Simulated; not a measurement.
# SrGaSiH (P3m1): the band gap by level of theory

All numbers come from a plane-wave code. No magnetic order and no zero-point or thermal motion.

Structure: SrGaSiH (started from an entry of an open crystallographic database) with hydrogen sites as listed, at its r2SCAN minimum. It is trigonal, P3m1 (No. 156); conventional cell a = 4.166 Å, c = 4.979 Å, 18.71 Å³ an atom. Sr is surrounded by 3 H at 2.46 Å and 6 Si at 3.28–3.65 Å; Ga is surrounded by 1 H at 1.74 Å and 3 Si at 2.46 Å; Si is surrounded by 3 Ga at 2.46 Å and 6 Sr at 3.28–3.65 Å; H is surrounded by 1 Ga at 1.74 Å and 3 Sr at 2.46 Å.

Band edges at fixed r2SCAN geometry:

| level | k mesh | gap (eV) | kind | edges | least direct gap (eV) | rough cost |
| --- | --- | --- | --- | --- | --- | --- |
| LDA | 12×12×6 | 0.33 | indirect | (-0.021, 0.008, -1/2) → M | 1.01 | 8 core-seconds |
| PBE | 12×12×6 | 0.47 | indirect | A → M | 1.24 | 11 core-seconds |
| PBE+SOC | 12×12×6 | 0.46 | indirect | (-0.021, 0.008, -1/2) → M | 1.24 | 40 core-seconds |
| r2SCAN | 12×12×6 | 0.69 | indirect | (-0.021, 0.008, -1/2) → M | 1.45 | 17 core-seconds |
| HSE06 | 6×6×4 | 0.94 | indirect | (-0.021, 0.008, -1/2) → M | 1.72 | 2.1 core-minutes |
| PBE0 | 6×6×4 | 1.56 | indirect | (-0.021, 0.008, -1/2) → M | 2.35 | 2.1 core-minutes |
| G0W0@PBE (223 empty bands, 120 eV, 6×6×4) | 6×6×4 | 0.90 | – | A → M (mesh) | – | 6 core-minutes |

PBE, PBE+SOC: smearing of 0.02 eV; the others have fixed occupations.
Wave cutoffs: 420 eV, 500 eV (r2SCAN).
Points off the special ones are mesh points or PBE's searched band edges, reused at the other levels.
The G0W0 gap is PBE's gap over the path plus the quasiparticle shift read on the mesh. G0W0 here is at a finite number of bands, screening cutoff and k mesh, not at the basis limit.
Costs come from shared machines and give only the order; PBE's includes the band path. The runs had 2 threads of Intel(R) Xeon(R) 6975P-C (Granite Rapids), on a shared host.

HSE06 gives an indirect gap of 0.94 eV, from k = (-0.021, 0.008, -1/2) to M; the least direct gap is 1.72 eV at M. Spin-orbit coupling changes the PBE gap by -0.01 eV, to 0.46 eV.

r2SCAN covers 46 % of the step from PBE to HSE06, while HSE06 needs about 7 times r2SCAN's cost (on a coarser mesh). Spin-orbit coupling moves the least or the direct gap by up to 0.01 eV, so it can be left out where a tenth of an eV counts. All these functionals give a gap of the same kind, indirect.

r2SCAN (ground state on 6×6×4): ε∞: 13.59 along x and y, 10.11 along z. Born charges, averaged over directions: Sr +2.29, Ga +1.47, Si -2.24, H -1.52 e. PBE (ground state on 6×6×4): The clamped-ion dielectric constant comes out as 15.8 along x and y, 11.8 along z. Born charges, averaged over directions: Sr +2.28, Ga +1.52, Si -2.26, H -1.54 e. The program warns that the response isn't settled on this k mesh.

Only the levels marked +SOC include spin-orbit coupling.

Coordinates of k points refer to the reciprocal vectors of the primitive cell of the runs.

The meshes of the hybrids are coarse, so their gaps aren't converged to the digits shown.

With a shallow d shell on the cation, G0W0 converges slowly in bands and cutoff, so these values are in doubt.
